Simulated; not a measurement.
The system is W.

```
CELL_PARAMETERS angstrom
0.00000 2.03000 2.03000
2.03000 0.00000 2.03000
2.03000 2.03000 0.00000
ATOMIC_POSITIONS crystal
W 0.00000 0.00000 0.00000
```

This isn't the form of W at room conditions, which is bcc.

Base run:

```yaml
Program: an electronic-structure code
Functional: r2SCAN
Potentials_or_basis: all-electron LAPW, scalar-relativistic
Cutoff: 253 eV
Density_cutoff: 1012 eV
Basis_error_allowed: 0.001 eV/atom
k_mesh: 11 × 11 × 11
Occupations: fermi-dirac, width 0.05 eV
Spin: no spin polarisation
```

Its results: pressure -9.3 GPa.

After a change of settings the same cell gave: pressure -17.6 GPa. Which change was it?
A. functional from r2SCAN to PBEsol; potentials or basis from all-electron LAPW, scalar-relativistic to all-electron LAPW, inner shells corrected to Dirac's equation
B. functional from r2SCAN to LDA
C. functional from r2SCAN to PBEsol; occupations from fermi-dirac, width 0.05 eV to gaussian, width 0.02 eV
D. functional from r2SCAN to PBEsol; potentials or basis from all-electron LAPW, scalar-relativistic to all-electron LAPW, non-relativistic

B.

Not every run made on this cell is shown here.

Wall time of the runs: PBEsol single point, 4.9 s; PBEsol band structure (4 runs), 7.5 to 9 s each; LDA band structure, 8.4 s; r2SCAN band structure, 13 s. They ran on one thread of various AMD EPYC, Arm Neoverse and Intel Xeon processors. The times give a sense of scale, and aren't a controlled comparison. The hosts were shared, and the program was a development build.
